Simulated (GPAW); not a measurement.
# MnRh (P4/mmm) in GPAW: single point with LDA

Aim: the single point of MnRh with LDA.

Program: GPAW 26.7.0. These are calculated values, not measurements. Logs are shortened: lines on timing, memory, paths and dates and some standing lists are left out, and cuts for length are marked. The log counts tension as positive stress, the text compression.

### Step 1. The structure

Symmetry: P4/mmm, No. 123, tetragonal system. Conventional cell: a = 2.779 Å, b = 2.779 Å, c = 3.560 Å, α = 90.00°, β = 90.00°, γ = 90.00°. Around Rh (site symmetry 4/mmm) lie 8 Mn at 2.65 Å and 4 Rh at 2.78 Å. Around Mn (site symmetry 4/mmm) lie 8 Rh at 2.65 Å and 4 Mn at 2.78 Å.

### Step 2. Single point, LDA, collinear spin, ferromagnetic start

The input, run.py:

```python
from ase.dft.bandgap import bandgap
from ase.io import read, write
from ase.units import GPa
from gpaw import GPAW, PW

atoms = read('MnRh.xyz')
atoms.set_initial_magnetic_moments([1.6, 5.0])

calc = GPAW(mode=PW(450),
            xc='LDA',
            kpts={'size': (8, 8, 6), 'gamma': True},
            occupations={'name': 'fermi-dirac', 'width': 0.05},
            nbands=28,
            maxiter=120,
            txt='gpaw.txt')
atoms.calc = calc
energy = atoms.get_potential_energy()
forces = atoms.get_forces()
stress = atoms.get_stress()
calc.write('gs.gpw')
write('result.traj', atoms)
print(f'Energy: {energy:.6f} eV')
print('Forces (eV/A):')
print(forces.round(4))
print('Stress (GPa):', (stress / GPa).round(3))
print('Moments:', calc.get_magnetic_moments().round(3))
print('Fermi level:', round(calc.get_fermi_level(), 4), 'eV')
print(f'Gap: {bandgap(calc)[0]:.4f} eV, direct: {bandgap(calc, direct=True)[0]:.4f} eV')
```

The input, MnRh.xyz:

```xyz
2
Lattice="2.7789296501 0.0000000000 0.0000000000 0.0000000000 2.7789296501 0.0000000000 0.0000000000 0.0000000000 3.5600000000" Properties=species:S:1:pos:R:3 pbc="T T T"
Rh     1.3894648250      1.3894648250      1.7800000000
Mn     0.0000000000      0.0000000000      0.0000000000
```

Potentials or basis: the program's PAW data sets (release 1.2.1) made for this functional, pw.

Launch:

```
$ OMP_NUM_THREADS=1 python run.py
```

gpaw.txt:

```text
__  _  _
 | _ |_)|_||  |
 |__||  | ||/\| - 26.7.0

Input parameters:
  mode=PW(ecut=450.00000000000006),
  kpts=MonkhorstPack(size=(8, 8, 6), gamma=True),
  maxiter=120,
  nbands=28,
  occupations=Occupations(name='fermi-dirac', width=0.05),
  xc=XC(name='LDA')

Diagonalizing LCAO Hamiltonian
Converting LCAO to pw mode
   .------.
  /|      |
 * |      |
 | | Rh   |
 | .------.
 |/      /
 Mn-----*

Atoms  # Å, Bohr magnetons
|   | symbol |        x |        y |        z |    initial magnetic moments |
|---|--------|----------|----------|----------|-----------------------------|
| 0 |     Rh | 1.389465 | 1.389465 | 1.780000 | ( 0.0000,  0.0000,  1.6000) |
| 1 |     Mn | 0.000000 | 0.000000 | 0.000000 | ( 0.0000,  0.0000,  5.0000) |

Unit cell  # Å
| periodic |        x |        y |        z |  lengths |    angles |
|----------|----------|----------|----------|----------|-----------|
|      yes | 2.778930 | 0.000000 | 0.000000 | 2.778930 | 90.000000 |
|      yes | 0.000000 | 2.778930 | 0.000000 | 2.778930 | 90.000000 |
|      yes | 0.000000 | 0.000000 | 3.560000 | 3.560000 | 90.000000 |

Number of symmetries: 16
Symmetry operations  # r_c * U_cc + t_c -> r_c
|    | kind |            matrix            |
|----|------|------------------------------|
|  0 |  E   |  1, 0, 0,  0, 1, 0,  0, 0, 1 |
|  1 |  σ   |  1, 0, 0,  0, 1, 0,  0, 0,-1 |
|  2 |  σ   |  1, 0, 0,  0,-1, 0,  0, 0, 1 |
|  3 |  C2  |  1, 0, 0,  0,-1, 0,  0, 0,-1 |
|  4 |  σ   |  0, 1, 0,  1, 0, 0,  0, 0, 1 |
|  5 |  C2  |  0, 1, 0,  1, 0, 0,  0, 0,-1 |
|  6 |  C4  |  0, 1, 0, -1, 0, 0,  0, 0, 1 |
|  7 |  S4  |  0, 1, 0, -1, 0, 0,  0, 0,-1 |
|  8 |  C4  |  0,-1, 0,  1, 0, 0,  0, 0, 1 |
|  9 |  S4  |  0,-1, 0,  1, 0, 0,  0, 0,-1 |
| 10 |  σ   |  0,-1, 0, -1, 0, 0,  0, 0, 1 |
| 11 |  C2  |  0,-1, 0, -1, 0, 0,  0, 0,-1 |
| 12 |  σ   | -1, 0, 0,  0, 1, 0,  0, 0, 1 |
| 13 |  C2  | -1, 0, 0,  0, 1, 0,  0, 0,-1 |
| 14 |  C2  | -1, 0, 0,  0,-1, 0,  0, 0, 1 |
| 15 |  i   | -1, 0, 0,  0,-1, 0,  0, 0,-1 |

BZ-sampling:
  Number of BZ points: 384
  Number of IBZ points: 60

  Monkhorst-Pack size: [8, 8, 6]
  Monkhorst-Pack shift: [0.0625, 0.0625, 0.08333333333333333]

K-points  # in reciprocal-cell coordinates
|     |                                coordinates |     weight |
|-----|--------------------------------------------|------------|
|   0 | (  0.00000000,   0.00000000,   0.00000000) | 0.00260417 |
|   1 | (  0.00000000,   0.00000000,   0.16666667) | 0.00520833 |
|   2 | (  0.00000000,   0.00000000,   0.33333333) | 0.00520833 |
|   3 | (  0.00000000,   0.00000000,   0.50000000) | 0.00260417 |
|   4 | (  0.12500000,   0.00000000,   0.00000000) | 0.01041667 |
|   5 | (  0.12500000,   0.00000000,   0.16666667) | 0.02083333 |
|   6 | (  0.12500000,   0.00000000,   0.33333333) | 0.02083333 |
|   7 | (  0.12500000,   0.00000000,   0.50000000) | 0.01041667 |
|   8 | (  0.12500000,   0.12500000,   0.00000000) | 0.01041667 |
|   9 | (  0.12500000,   0.12500000,   0.16666667) | 0.02083333 |
| ... |                                            |            |
|  59 | (  0.50000000,   0.50000000,   0.50000000) | 0.00260417 |

Plane wave coefficients: 608
Cutoff: 450.00000000000006 eV

Spin-components: 2 (collinear spins)
Bands:           28
Projectors:      12
Spin-degeneracy: 1
Datatype:        complex128

Parallelization:
  kpt:    1
  domain: 1
  band:   1

Density:
  Valence electrons: 30.0
  Components: 2
  Grid points: [14 14 18]
  Charge: 0.0  # |e|

Potential:
  Grid points: [14 14 18]

species:
  Rh:
    name:    Rhodium
    Z:       45.0
    valence: 15
    core:    30
    charge:  0.0  # [|e|]
    compensation charges:
      type: gauss
      rc: 0.38  # [Å]
      lmax: 2
    cutoffs:
      filter: 2.48  # [Å]
      core: 2.35  # [Å]
    projectors
    | kind |    occ | energy [eV] | rcut [Å] |
    |------|--------|-------------|----------|
    |   5s |  1.000 |      -4.582 |    1.270 |
    |   4p |  6.000 |     -50.540 |    1.381 |
    |   5p |  0.000 |      -0.969 |    1.381 |
    |   4d |  8.000 |      -6.147 |    1.244 |
    |    s |        |      22.630 |    1.270 |
    |    d |        |      21.064 |    1.244 |

    Using partial waves for Rh as LCAO basis

  Mn:
    name:    Manganese
    Z:       25.0
    valence: 15
    core:    10
    charge:  0.0  # [|e|]
    compensation charges:
      type: gauss
      rc: 0.38  # [Å]
      lmax: 2
    cutoffs:
      filter: 2.14  # [Å]
      core: 0.86  # [Å]
    projectors
    | kind |    occ | energy [eV] | rcut [Å] |
    |------|--------|-------------|----------|
    |   3s |  2.000 |     -85.387 |    1.275 |
    |   4s |  2.000 |      -5.282 |    1.275 |
    |   3p |  6.000 |     -54.493 |    1.281 |
    |   4p |  0.000 |      -1.471 |    1.281 |
    |   3d |  5.000 |      -7.009 |    1.138 |
    |    d |        |      20.203 |    1.138 |

    Using partial waves for Mn as LCAO basis

Reference energy: -161464.602208  # eV

eigensolver:
  PPCG
  Converge bands: occupied
  niter=2

density mixing:
  MSR1-Mixer
  Pratt-step length: 0.05
  Maximum mixing coefficient: 0.75
  Old densities: 10
  SVD Regularization: 0.005
  Good broyden scale: 1.0
  Trust region scale: 1.0
  Backstep threshold: 4.0
  History deletion threshold: 6.0
  Fourier metric: weight=20.0, sigma=0.015

occupation numbers:
  Fermi-Dirac:
    width: 0.0500  # eV

poisson solver:
  ecut: 3600.0000000000005  # eV

xc functional:
  name: None

convergence criteria:
- Maximum [total energy] change in last 3 cyles: 0.0005 eV / valence electron
- Maximum integral of absolute [dens]ity change: 0.0001 electrons / valence electron
- Maximum integral of absolute [eigenst]ate change: 4e-08 eV^2 / valence electron
maximum number of iterations: 120

SCF iterations
|iter     | |      energy | eigst |  dens |  magmom |
|---------|-|-------------|-------|-------|---------|
|iter:   1| |  -19.202111 | -0.21 |       |  +6.6044|
|iter:   2| |  -18.859175 | -2.63 | -0.89 |  +6.4875|
|iter:   3| |  -18.874516 | -2.96 | -0.98 |  +5.9150|
|iter:   4| |  -19.121736 | -3.23 | -1.16 |  +4.8731|
|iter:   5| |  -19.253036 | -3.31 | -1.37 |  +3.8099|
|iter:   6| |  -19.279239 | -3.49 | -1.66 |  +3.0175|
|iter:   7| |  -19.271961 | -3.97 | -1.87 |  +3.0416|
|iter:   8| |  -19.271491c| -4.78 | -2.37 |  +3.0596|
|iter:   9| |  -19.271572c| -5.64 | -2.79 |  +3.0637|
|iter:  10| |  -19.271632c| -6.57 | -2.97 |  +3.0901|
|iter:  11| |  -19.271642c| -8.11c| -3.91 |  +3.0929|
|iter:  12| |  -19.271647c| -7.60c| -4.35c|  +3.0948|

Converged in 12 steps
Energy contributions relative to reference atoms: (reference = -161464.602208)

Energy contributions:
  Kinetic:          -6.255410
  Coulomb:           3.424516
  Zero:              0.049043
  External:          0.000000
  Xc:              -16.476940
  Entropy:          -0.025712
  Spinorbit:         0.000000
  ----------------------------
  Free energy:     -19.284503
  Extrapolated:    -19.271647

dipole moment: (-6.331187, -6.331187, -8.110686)  # |e|*Ang

Total magnetic moment: (0.000000, 0.000000, 3.094768)

Local magnetic moments
|        x |        y |        z |
|----------|----------|----------|
| 0.000000 | 0.000000 | 0.065822 |  # Rh   0
| 0.000000 | 0.000000 | 2.876859 |  # Mn   1

Fermi level: 9.567
Eigenvalues  # (at kpt = [0.000, 0.000, 0.000])
| band index |      eig [eV] | occ [0-1] |      eig [eV] | occ [0-1] |
|------------|---------------|-----------|---------------|-----------|
|          0 |       -70.329 |     1.000 |       -67.220 |     1.000 |
|        ... |               |           |               |           |
|          6 |       -36.623 |     1.000 |       -36.291 |     1.000 |
|          7 |         1.573 |     1.000 |         1.980 |     1.000 |
|          8 |         4.151 |     1.000 |         4.821 |     1.000 |
|          9 |         4.480 |     1.000 |         4.972 |     1.000 |
|         10 |         6.899 |     1.000 |         7.719 |     1.000 |
|         11 |         6.899 |     1.000 |         7.719 |     1.000 |
[... 8 lines left out ...]
|         20 |        21.209 |     0.000 |        21.698 |     0.000 |
|         21 |        21.724 |     0.000 |        22.665 |     0.000 |
|        ... |               |           |               |           |
|         27 |        34.344 |     0.000 |        34.750 |     0.000 |

No gap
No difference between direct/indirect transitions

Forces  # eV/Ang
|        x |       y |       z |
|----------|---------|---------|
| -0.00000 | 0.00000 | 0.00000 |  # Rh   0
|  0.00000 | 0.00000 | 0.00000 |  # Mn   1

Stress tensor  # eV/Ang^3
|        x |        y |        z |
|----------|----------|----------|
| 0.097716 | 0.000000 | 0.000000 |
| 0.000000 | 0.097716 | 0.000000 |
| 0.000000 | 0.000000 | 0.123951 |

# Writing to gs.gpw (mode='')
```

Run time: 48 s. Hardware: 1 thread of Arm Neoverse V1, shared host; peak memory 0.17 GiB.

Results:

| Quantity | Value |
| --- | --- |
| Free energy | -19.2845 eV |
| Pressure | -17.1 GPa |
| Band gap on the k mesh | none (metal or under the smearing width) |
| Net moment | 3.09 μB per cell |
| Site moments | Rh +0.07; Mn +2.88 μB |

Stress tensor (GPa, compression positive):
```
-15.66   0.00   0.00
  0.00 -15.66   0.00
  0.00   0.00 -19.86
```

Levels at points of the mesh, in eV from the Fermi level:
Spin up:
```tsv
k point	band 13	band 14	band 15	band 16	band 17	band 18	band 19	band 20	band 21	band 22
(0.00, 0.00, 0.00)	-1.99	-1.42	-0.70	0.29	0.59	0.59	4.01	11.64	11.64	12.16
(0.00, 0.00, 0.50)	-1.47	-1.44	-1.44	-1.37	-1.14	-0.91	-0.30	16.19	16.93	17.22
(0.50, 0.00, 0.00)	-2.56	-1.77	-1.71	-1.20	-0.94	1.03	2.43	12.32	12.57	13.72
(0.50, 0.00, 0.50)	-2.10	-0.39	-0.06	0.27	0.38	0.39	0.50	7.06	7.36	16.55
(0.50, 0.50, 0.00)	-0.24	0.26	0.74	0.74	0.76	1.87	1.87	9.32	9.98	12.57
(0.50, 0.50, 0.50)	-2.78	-1.24	-0.77	-0.33	0.77	8.19	8.19	8.65	8.65	8.65
```
Spin down:
| k point | band 9 | band 10 | band 11 | band 12 | band 13 | band 14 | band 15 | band 16 | band 17 | band 18 |
| --- | --- | --- | --- | --- | --- | --- | --- | --- | --- | --- |
| (0.00, 0.00, 0.00) | -4.75 | -4.59 | -1.85 | -1.85 | -0.52 | 0.06 | 1.36 | 2.22 | 2.34 | 2.34 |
| (0.00, 0.00, 0.50) | -4.25 | -4.08 | -1.41 | -1.41 | -0.95 | -0.84 | -0.25 | 0.95 | 0.95 | 1.15 |
| (0.50, 0.00, 0.00) | -3.29 | -3.28 | -2.77 | -1.71 | -0.91 | -0.50 | -0.39 | 0.84 | 1.29 | 2.65 |
| (0.50, 0.00, 0.50) | -4.50 | -2.32 | -1.99 | -1.59 | 0.38 | 0.44 | 0.68 | 1.11 | 2.24 | 2.29 |
| (0.50, 0.50, 0.00) | -4.08 | -4.03 | -4.03 | 0.86 | 1.55 | 2.32 | 2.32 | 2.34 | 2.51 | 2.51 |
| (0.50, 0.50, 0.50) | -3.68 | -3.68 | -1.60 | -0.91 | -0.91 | -0.62 | 0.87 | 1.63 | 2.67 | 9.04 |

Caveat: the cutoff is short for stress and forces, so pressures can be off by a GPa or more; so large a pressure means that the cell lies far from this level's equilibrium, or that cutoff or potentials fall short.
